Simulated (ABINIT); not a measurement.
# GaAs (Pmm2) in ABINIT: settings compared

The runs below take GaAs through single point, with PBEsol, RPBE, BLYP, AM05.

Program: ABINIT 10.8.3 (patched build). These are calculated values, not measurements. Logs are shortened: lines on timing, memory, paths and dates and some standing lists are left out, and cuts for length are marked. The log counts tension as positive stress, the text compression.

## (1) The crystal as given

The structure is orthorhombic, space group Pmm2 (No. 25). Conventional cell: a = 2.675 Å, b = 5.269 Å, c = 2.822 Å, α = 90.00°, β = 90.00°, γ = 90.00°. Around As (site symmetry mm2) lie 4 As at 2.68 to 2.82 Å and 2 Ga at 2.82 Å. Around Ga (site symmetry mm2) lie 4 Ga at 2.68 to 2.82 Å and 2 As at 2.82 Å.

Measurements of this composition are mostly on another form, of space group No. 216.

## (2) Single point, PBEsol

run.abi reads:

```
pp_dirpath "./"
pseudos "As.GGA_PBE-JTH.xml, Ga.GGA_PBE-JTH.xml"

acell 5.0551364361 9.9578702397 5.3329960963
rprim
     1.0000000000     0.0000000000     0.0000000000
     0.0000000000     1.0000000000     0.0000000000
     0.0000000000     0.0000000000     1.0000000000
ntypat 2
znucl 33 31
natom 2
typat 1 2
xred
     0.0000000000     0.0000000000     0.0006130000
     0.0000000000     0.5000000000     0.6493870000
chkprim 0
chksymtnons 0
tolsym 1.0e-6

ecut 544.227725 eV
pawecutdg 40.0
pawxcdev 0

kptopt 1
ngkpt 10 5 9
nshiftk 1
shiftk 0.0 0.0 0.0

ixc -116133

nband 18
occopt 3
tsmear 0.05 eV

nstep 100
tolvrs 1.0e-9

iomode 3
prtwf 0
prtden 0
prteig 0
prtebands 0
enunit 2
```

Potentials or basis: JTH PAW PBE v2.0.

Command:

```sh
$ abinit run.abi > log 2>&1
```

run.abo:

```text
.Version 10.8.3 of ABINIT
 Symmetries : space group Pm m 2 (# 25); Bravais oP (primitive ortho.)
================================================================================
 Values of the parameters that define the memory need of the present run
     intxc =       0    ionmov =       0      iscf =      17    lmnmax =      18
     lnmax =       6     mgfft =      45  mpssoang =       3    mqgrid =    3001
     natom =       2  nloc_mem =       2    nspden =       1   nspinor =       1
    nsppol =       1      nsym =       4    n1xccc =       1    ntypat =       2
    occopt =       3   xclevel =       2
       mpw =        1162          nfft =       25920          nkpt =          90
 PAW method is used; the additional fine FFT grid is defined by:
   mgfftf=        60    nfftf =     57600
================================================================================
================================================================================

--------------------------------------------------------------------------------
------------- Echo of variables that govern the present computation ------------
--------------------------------------------------------------------------------
 -outvars: echo values of preprocessed input variables --------
            acell      5.0551364361E+00  9.9578702397E+00  5.3329960963E+00 Bohr
              amu      7.49215900E+01  6.97230000E+01
          chkprim           0
      chksymtnons           0
             ecut      2.00000000E+01 Hartree
           enunit           2
                       outvar_i_n : Printing only first  50 k-points.
              ixc     -116133
                       outvar_i_n : Printing only first  50 k-points.
         kptrlatt       10    0    0      0    5    0      0    0    9
          kptrlen      4.79969649E+01
            natom           2
            nband          18
            ngfft          24      45      24
          ngfftdg          30      60      32
             nkpt          90
            nstep         100
             nsym           4
           ntypat           2
                       prtocc : prtvol=0, do not print more k-points.
           occopt           3
        pawecutdg      4.00000000E+01 Hartree
         pawxcdev           0
           prtden           0
        prtebands           0
           prteig           0
            prtwf           0
          spgroup          25
           tolsym      1.00000000E-06
           tolvrs      1.00000000E-09
           tsmear      1.83746611E-03 Hartree
            typat      1  2
           useylm           1
                       outvars : Printing only first  50 k-points.
           xangst      0.0000000000E+00  0.0000000000E+00  1.7299472988E-03
                       0.0000000000E+00  2.6347389982E+00  1.8326350515E+00
            xcart      0.0000000000E+00  0.0000000000E+00  3.2691266070E-03
                       0.0000000000E+00  4.9789351199E+00  3.4631783360E+00
             xred      0.0000000000E+00  0.0000000000E+00  6.1300000000E-04
                       0.0000000000E+00  5.0000000000E-01  6.4938700000E-01
            znucl       33.00000   31.00000

================================================================================

 chkinp: Checking input parameters for consistency.

================================================================================
== DATASET  1 ==================================================================

--- !DatasetInfo
iteration_state: {dtset: 1, }
dimensions: {natom: 2, nkpt: 90, mband: 18, nsppol: 1, nspinor: 1, nspden: 1, mpw: 1162, }
cutoff_energies: {ecut:  20.0, pawecutdg:  40.0, }
electrons: {nelect:   2.80000000E+01, charge:   0.00000000E+00, occopt:   3.00000000E+00, tsmear:   1.83746611E-03, }
meta: {optdriver: 0, ionmov: 0, optcell: 0, iscf: 17, paral_kgb: 0, }
...

 Real(R)+Recip(G) space primitive vectors, cartesian coordinates (Bohr,Bohr^-1):
 R(1)=  5.0551364  0.0000000  0.0000000  G(1)=  0.1978186  0.0000000  0.0000000
 R(2)=  0.0000000  9.9578702  0.0000000  G(2)=  0.0000000  0.1004231  0.0000000
 R(3)=  0.0000000  0.0000000  5.3329961  G(3)=  0.0000000  0.0000000  0.1875119
 Unit cell volume ucvol=  2.6845445E+02 bohr^3
 Angles (23,13,12)=  9.00000000E+01  9.00000000E+01  9.00000000E+01 degrees

 Coarse grid specifications (used for wave-functions):

 getcut: wavevector=  0.0000  0.0000  0.0000  ngfft=  24  45  24
         ecut(hartree)=     20.000   => boxcut(ratio)=   2.19486

 Fine grid specifications (used for densities):

 getcut: wavevector=  0.0000  0.0000  0.0000  ngfft=  30  60  32
         ecut(hartree)=     40.000   => boxcut(ratio)=   2.08446

--- Pseudopotential description ------------------------------------------------
- pspini: atom type   1  psp file is ./As.GGA_PBE-JTH.xml
 Pseudopotential format is: paw10
 basis_size (lnmax)=  6 (lmn_size= 18), orbitals=   0   0   1   1   2   2
 Spheres core radius: rc_sph= 2.10391912
 Shapefunction is BESSEL type: shapef(r,l)=aa(1,l)*jl(q(1,l)*r)+aa(2,l)*jl(q(2,l)*r)
 Radius for shape functions =  1.70360438
 Compensation charge density is not taken into account in XC energy/potential

- pspini: atom type   2  psp file is ./Ga.GGA_PBE-JTH.xml
 Pseudopotential format is: paw10
 basis_size (lnmax)=  6 (lmn_size= 18), orbitals=   0   0   1   1   2   2
 Spheres core radius: rc_sph= 2.10359248
 Shapefunction is BESSEL type: shapef(r,l)=aa(1,l)*jl(q(1,l)*r)+aa(2,l)*jl(q(2,l)*r)
 Radius for shape functions =  1.80829011
 Compensation charge density is not taken into account in XC energy/potential

   1.31748582E+03                                ecore*ucvol(ha*bohr**3)
--------------------------------------------------------------------------------

[... 7 lines left out ...]

     iter   Etot(hartree)      deltaE(h)  residm     nres2
 ETOT  1  -191.66842385225    -1.917E+02 5.736E+01 1.283E+00
 ETOT  2  -192.90135247577    -1.233E+00 1.725E-02 4.618E-01
 ETOT  3  -192.89875491585     2.598E-03 1.087E-02 1.009E-01
 ETOT  4  -192.89813338941     6.215E-04 6.007E-03 4.235E-03
 ETOT  5  -192.89812534107     8.048E-06 4.744E-04 4.800E-04
 ETOT  6  -192.89812675009    -1.409E-06 1.466E-04 4.043E-05
 ETOT  7  -192.89812645559     2.945E-07 2.032E-04 5.744E-06
 ETOT  8  -192.89812646748    -1.189E-08 9.738E-05 5.151E-07
 ETOT  9  -192.89812646847    -9.864E-10 1.316E-04 1.157E-08
 ETOT 10  -192.89812646853    -6.025E-11 5.436E-05 1.025E-09
 ETOT 11  -192.89812646854    -1.600E-11 6.955E-05 7.263E-11

 At SCF step   11       nres2   =  7.26E-11 < tolvrs=  1.00E-09 =>converged.

 Cartesian components of stress tensor (hartree/bohr^3)
  sigma(1 1)=  1.68863872E-04  sigma(3 2)=  0.00000000E+00
  sigma(2 2)=  9.09299659E-05  sigma(3 1)=  0.00000000E+00
  sigma(3 3)=  9.69590148E-05  sigma(2 1)=  0.00000000E+00

--- !ResultsGS
iteration_state: {dtset: 1, }
comment   : Summary of ground state results
lattice_vectors:
- [  5.0551364,   0.0000000,   0.0000000, ]
- [  0.0000000,   9.9578702,   0.0000000, ]
- [  0.0000000,   0.0000000,   5.3329961, ]
lattice_lengths: [   5.05514,    9.95787,    5.33300, ]
lattice_angles: [ 90.000,  90.000,  90.000, ] # degrees, (23, 13, 12)
lattice_volume:   2.6845445E+02
convergence: {deltae: -1.600E-11, res2:  7.263E-11, residm:  6.955E-05, diffor: null, }
etotal    :  -1.92898126E+02
entropy   :   0.00000000E+00
fermie    :   2.11409735E-01
cartesian_stress_tensor: # hartree/bohr^3
- [  1.68863872E-04,   0.00000000E+00,   0.00000000E+00, ]
- [  0.00000000E+00,   9.09299659E-05,   0.00000000E+00, ]
- [  0.00000000E+00,   0.00000000E+00,   9.69590148E-05, ]
pressure_GPa:  -3.4987E+00
xred      :
- [  0.0000E+00,   0.0000E+00,   6.1300E-04, As]
- [  0.0000E+00,   5.0000E-01,   6.4939E-01, Ga]
cartesian_forces: # hartree/bohr
- [ -0.00000000E+00,  -0.00000000E+00,  -1.40928053E-03, ]
- [ -0.00000000E+00,  -0.00000000E+00,   1.40928053E-03, ]
force_length_stats: {min:   1.40928053E-03, max:   1.40928053E-03, mean:   1.40928053E-03, }
...

 Integrated electronic density in atomic spheres:
 ------------------------------------------------
 Atom  Sphere_radius  Integrated_density
    1        2.10392         12.53680784
    2        2.10359         10.98608379

================================================================================

 ----iterations are completed or convergence reached----

 Mean square residual over all n,k,spin=   64.011E-09; max=  69.551E-06
 reduced coordinates (array xred) for    2 atoms
       0.000000000000      0.000000000000      0.000613000000
       0.000000000000      0.500000000000      0.649387000000
 rms dE/dt=  4.3393E-03; max dE/dt=  7.5732E-03; dE/dt below (all hartree)
    1       0.000000000000      0.000000000000      0.007573176177
    2       0.000000000000      0.000000000000     -0.007458198902

 cartesian coordinates (angstrom) at end:
    1      0.00000000000000     0.00000000000000     0.00172994729882
    2      0.00000000000000     2.63473899820178     1.83263505145452

 cartesian forces (hartree/bohr) at end:
    1     -0.00000000000000    -0.00000000000000    -0.00140928052523
    2     -0.00000000000000    -0.00000000000000     0.00140928052523
 frms,max,avg= 8.1364849E-04 1.4092805E-03   0.000E+00  0.000E+00 -1.078E-05 h/b

 cartesian forces (eV/Angstrom) at end:
    1     -0.00000000000000    -0.00000000000000    -0.07246811831085
    2     -0.00000000000000    -0.00000000000000     0.07246811831085
 frms,max,avg= 4.1839488E-02 7.2468118E-02   0.000E+00  0.000E+00 -5.543E-04 e/A
 length scales=  5.055136436100  9.957870239700  5.332996096300 bohr
              =  2.675062998175  5.269477996404  2.822099998082 angstroms
 Fermi (or HOMO) energy (hartree) =   0.21141   Average Vxc (hartree)=  -0.37040
 Eigenvalues (hartree) for nkpt=  90  k points:
 kpt#   1, nband= 18, wtk=  0.00222, kpt=  0.0000  0.0000  0.0000 (reduced coord)
  -1.10551   -1.10241   -1.10219   -1.10168   -1.10121   -0.34065   -0.33648   -0.32720
  -0.32473   -0.32286   -0.29116   -0.07034    0.01084    0.35286    0.41750    0.46852
   0.49830    0.58226
      occupation numbers for kpt#   1
   2.00000    2.00000    2.00000    2.00000    2.00000    2.00000    2.00000    2.00000
   2.00000    2.00000    2.00000    2.00000    2.00000    0.00000    0.00000    0.00000
   0.00000    0.00000
 prteigrs : prtvol=0 or 1, do not print more k-points.

 Fermi (or HOMO) energy (eV) =   5.75275   Average Vxc (eV)= -10.07898
 Eigenvalues (   eV  ) for nkpt=  90  k points:
 kpt#   1, nband= 18, wtk=  0.00222, kpt=  0.0000  0.0000  0.0000 (reduced coord)
 -30.08236  -29.99801  -29.99208  -29.97829  -29.96538   -9.26950   -9.15614   -8.90345
  -8.83643   -8.78549   -7.92292   -1.91415    0.29484    9.60176   11.36076   12.74916
  13.55949   15.84405
 prteigrs : prtvol=0 or 1, do not print more k-points.

--- !EnergyTerms
iteration_state     : {dtset: 1, }
comment             : Components of total free energy in Hartree
kinetic             :  8.75797811529245E+00
hartree             :  5.32887375303858E+01
xc                  : -3.70769566667561E+00
Ewald energy        : -1.09408505030188E+02
psp_core            :  4.90766984733766E+00
local_psp           : -1.44854152244404E+02
PAW spherical_terms : -1.88186370854786E+00
internal            : -1.92897831156800E+02
'-kT*entropy'       : -2.94375015576179E-04
total_energy        : -1.92898125531815E+02
total_energy_eV     : -5.24902539997196E+03
...

--- !EnergyTermsDC
iteration_state     : {dtset: 1, }
comment             : '"Double-counting" decomposition of free energy'
band_energy         : -1.42067443723085E+01
Ewald energy        : -1.09408505030188E+02
psp_core            :  4.90766984733766E+00
xc_dc               : -5.22325152217676E+01
PAW spherical_terms : -2.19577373165996E+01
internal            : -1.92897832093526E+02
'-kT*entropy'       : -2.94375015576179E-04
total_energy_dc     : -1.92898126468542E+02
total_energy_dc_eV  : -5.24902542546158E+03
...

--- !EnergyTermsWithPAWCore
iteration_state     : {dtset: 1, }
comment             : 'Components of total free energy, including PAW core contributions'
Total energy        : -4.20197212385905E+03
Total energy DC     : -4.20197212479578E+03
Total energy (eV)   : -1.14341486457174E+05
Total energy DC (eV): -1.14341486482663E+05
...

 Cartesian components of stress tensor (hartree/bohr^3)
  sigma(1 1)=  1.68863872E-04  sigma(3 2)=  0.00000000E+00
  sigma(2 2)=  9.09299659E-05  sigma(3 1)=  0.00000000E+00
  sigma(3 3)=  9.69590148E-05  sigma(2 1)=  0.00000000E+00

-Cartesian components of stress tensor (GPa)         [Pressure= -3.4987E+00 GPa]
- sigma(1 1)=  4.96814663E+00  sigma(3 2)=  0.00000000E+00
- sigma(2 2)=  2.67525196E+00  sigma(3 1)=  0.00000000E+00
- sigma(3 3)=  2.85263270E+00  sigma(2 1)=  0.00000000E+00

== END DATASET(S) ==============================================================
================================================================================

 -outvars: echo values of variables after computation  --------
            acell      5.0551364361E+00  9.9578702397E+00  5.3329960963E+00 Bohr
           etotal     -1.9289812647E+02
            fcart     -0.0000000000E+00 -0.0000000000E+00 -1.4092805252E-03
                      -0.0000000000E+00 -0.0000000000E+00  1.4092805252E-03
           strten      1.6886387154E-04  9.0929965872E-05  9.6959014807E-05
                       0.0000000000E+00  0.0000000000E+00  0.0000000000E+00
           xangst      0.0000000000E+00  0.0000000000E+00  1.7299472988E-03
                       0.0000000000E+00  2.6347389982E+00  1.8326350515E+00
             xred      0.0000000000E+00  0.0000000000E+00  6.1300000000E-04
                       0.0000000000E+00  5.0000000000E-01  6.4938700000E-01
 Calculation completed.
```

It took 64 s on 1 thread of Arm Neoverse V1, shared host; peak memory 0.14 GiB.

What came out:

| Item | Value |
| --- | --- |
| Free energy | -5249.0254 eV |
| Pressure | -3.5 GPa |
| Largest force | 0.072 eV/Å |
| Band gap on the k mesh | none (metal or under the smearing width) |
| Valence electrons inside the program's atomic spheres | As 12.54; Ga 10.99 |

Forces on the atoms (eV/Å):
```
As   0.000  0.000 -0.072
Ga   0.000  0.000  0.072
```

Stress tensor (GPa, compression positive):
```
-4.97  0.00  0.00
 0.00 -2.68  0.00
 0.00  0.00 -2.85
```

Caveat: the PAW data sets were made with another functional, which shifts forces and pressure a little.

## (3) Single point, RPBE

Edit run.abi of step 2 so:

```diff
@@ -28,3 +28,3 @@
 
-ixc -116133
+ixc 15
```

Potentials or basis: JTH PAW PBE v2.0.

Command:

```sh
$ abinit run.abi > log 2>&1
```

run.abo:

```text
.Version 10.8.3 of ABINIT
 Symmetries : space group Pm m 2 (# 25); Bravais oP (primitive ortho.)
================================================================================
 Values of the parameters that define the memory need of the present run
     intxc =       0    ionmov =       0      iscf =      17    lmnmax =      18
     lnmax =       6     mgfft =      45  mpssoang =       3    mqgrid =    3001
     natom =       2  nloc_mem =       2    nspden =       1   nspinor =       1
    nsppol =       1      nsym =       4    n1xccc =       1    ntypat =       2
    occopt =       3   xclevel =       2
       mpw =        1162          nfft =       25920          nkpt =          90
 PAW method is used; the additional fine FFT grid is defined by:
   mgfftf=        60    nfftf =     57600
================================================================================
================================================================================

--------------------------------------------------------------------------------
------------- Echo of variables that govern the present computation ------------
--------------------------------------------------------------------------------
 -outvars: echo values of preprocessed input variables --------
            acell      5.0551364361E+00  9.9578702397E+00  5.3329960963E+00 Bohr
              amu      7.49215900E+01  6.97230000E+01
          chkprim           0
      chksymtnons           0
             ecut      2.00000000E+01 Hartree
           enunit           2
                       outvar_i_n : Printing only first  50 k-points.
              ixc          15
                       outvar_i_n : Printing only first  50 k-points.
         kptrlatt       10    0    0      0    5    0      0    0    9
[... 219 lines left out ...]
xc_dc               : -5.22915091593058E+01
PAW spherical_terms : -2.20077330202762E+01
internal            : -1.92812207280506E+02
'-kT*entropy'       : -2.89241012610839E-04
total_energy_dc     : -1.92812496521518E+02
total_energy_dc_eV  : -5.24669531589890E+03
...

--- !EnergyTermsWithPAWCore
iteration_state     : {dtset: 1, }
comment             : 'Components of total free energy, including PAW core contributions'
Total energy        : -4.20543377756350E+03
Total energy DC     : -4.20543377744497E+03
Total energy (eV)   : -1.14435682853175E+05
Total energy DC (eV): -1.14435682849950E+05
...

 Cartesian components of stress tensor (hartree/bohr^3)
  sigma(1 1)= -1.21727399E-05  sigma(3 2)=  0.00000000E+00
  sigma(2 2)= -8.16300991E-05  sigma(3 1)=  0.00000000E+00
  sigma(3 3)= -8.08014620E-05  sigma(2 1)=  0.00000000E+00

-Cartesian components of stress tensor (GPa)         [Pressure=  1.7123E+00 GPa]
- sigma(1 1)= -3.58134374E-01  sigma(3 2)=  0.00000000E+00
- sigma(2 2)= -2.40164043E+00  sigma(3 1)=  0.00000000E+00
- sigma(3 3)= -2.37726109E+00  sigma(2 1)=  0.00000000E+00

== END DATASET(S) ==============================================================
================================================================================

 -outvars: echo values of variables after computation  --------
            acell      5.0551364361E+00  9.9578702397E+00  5.3329960963E+00 Bohr
           etotal     -1.9281249652E+02
            fcart     -0.0000000000E+00 -0.0000000000E+00 -9.7719904349E-04
                      -0.0000000000E+00 -0.0000000000E+00  9.7719904349E-04
           strten     -1.2172739950E-05 -8.1630099146E-05 -8.0801461981E-05
                       0.0000000000E+00  0.0000000000E+00  0.0000000000E+00
           xangst      0.0000000000E+00  0.0000000000E+00  1.7299472988E-03
                       0.0000000000E+00  2.6347389982E+00  1.8326350515E+00
             xred      0.0000000000E+00  0.0000000000E+00  6.1300000000E-04
                       0.0000000000E+00  5.0000000000E-01  6.4938700000E-01
 Calculation completed.
```

Run time: 62 s. Hardware: 1 thread of Arm Neoverse V1, shared host; peak memory 0.14 GiB.

What came out:

```yaml
Free_energy: -5246.6953 eV
Pressure: 1.7 GPa
Largest_force: 0.050 eV/Å
Band_gap_on_the_k_mesh: none (metal or under the smearing width)
Valence_electrons_inside_the_program's_atomic_spheres: As 12.54; Ga 10.98
```

Forces in eV/Å, atoms in the order of the input:
```
As   0.000  0.000 -0.050
Ga   0.000  0.000  0.050
```

Stress tensor (GPa, compression positive):
```
0.36 0.00 0.00
0.00 2.40 0.00
0.00 0.00 2.38
```

Levels at points of the mesh, in eV from the Fermi level:
```csv
k point,band 12,band 13,band 14,band 15,band 16,band 17
"(0.00, 0.00, 0.00)",-7.64,-5.46,3.86,5.63,7.03,7.82
"(0.50, 0.00, 0.00)",-6.04,-3.00,-2.36,-1.63,3.56,6.33
```

Caveat: the PAW data sets were made with another functional, which shifts forces and pressure a little.

[end of part 1 of 2]
